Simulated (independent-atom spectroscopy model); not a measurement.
Model calculation of the refractive index n = 1 − δ + i β from Henke atomic scattering factors, independent atoms; the tables cover 30 eV to 30 keV.

The intended calculation: NaMgAs, density 2.909 g/cm³, photon energy 4510.8 eV.

**Question.** This was typed. What does the program do?

```yaml
formula: NaMgAs
density: -2.909   # g/cm3
photon_energy: 4510.8   # eV
```

**Answer.** It refuses the input: density must be positive. The density has a minus sign. The sound input gives δ = 2.749e-05 and β = 1.844e-06.
